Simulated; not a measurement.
Working through a conversion between chain and input file of Al₂O₃, space group R-3

Program: the Python package of the program (0.2.0).

The script reads `input.yaml`:
```yaml
crystal:
  lattice:
    - [2.3988, 1.384948, 4.462709]
    - [-2.3988, 1.384948, 4.462709]
    - [0.0, -2.769896, 4.462709]
  atoms:
    - { symbol: Al, position: [0.0, 0.0, 0.0] }
    - { symbol: Al, position: [0.5, 0.5, 0.5] }
    - { symbol: Al, position: [0.693198, 0.693198, 0.693198] }
    - { symbol: Al, position: [0.306802, 0.306802, 0.306802] }
    - { symbol: O, position: [0.396038, 0.107973, 0.720361] }
    - { symbol: O, position: [0.892027, 0.279639, 0.603962] }
    - { symbol: O, position: [0.279639, 0.603962, 0.892027] }
    - { symbol: O, position: [0.720361, 0.396038, 0.107973] }
    - { symbol: O, position: [0.107973, 0.720361, 0.396038] }
    - { symbol: O, position: [0.603962, 0.892027, 0.279639] }
kpoints:
  mp_grid: { grid: [4, 4, 4] }
hamiltonian:
  xc: pbesol
scf:
  occupations: { method: fixed }
basis:
  ecutwfc: "420 eV"
output:
  forces: true
```

The cells in order, each with its output:

```python
import dft as az
```

```python
base = az.Calculation.from_yaml('input.yaml')
print(base.to_python())
```

    (
        az.Lattice.of(((2.3988, 1.384948, 4.462709), (-2.3988, 1.384948, 4.462709), (0.0, -2.769896, 4.462709)))
        .atom("Al", (0.0, 0.0, 0.0))
        .atom("Al", (0.5, 0.5, 0.5))
        .atom("Al", (0.693198, 0.693198, 0.693198))
        .atom("Al", (0.306802, 0.306802, 0.306802))
        .atom("O", (0.396038, 0.107973, 0.720361))
        .atom("O", (0.892027, 0.279639, 0.603962))
        .atom("O", (0.279639, 0.603962, 0.892027))
        .atom("O", (0.720361, 0.396038, 0.107973))
        .atom("O", (0.107973, 0.720361, 0.396038))
        .atom("O", (0.603962, 0.892027, 0.279639))
        .calculation()
        .basis(cutoff=420.0)
        .kpoints(4, 4, 4)
        .functional("pbesol")
        .occupations(method="fixed")
        .forces()
    )

The input is only written out: it wasn't run, and its settings aren't tested. The structure comes from a database and needn't be a stable phase.

Run time: the run behind this (10 atoms in its input) took 0.5 s (wall time) on one thread of Arm Neoverse V1. The host was shared, so the time is rough. The program was a development build.
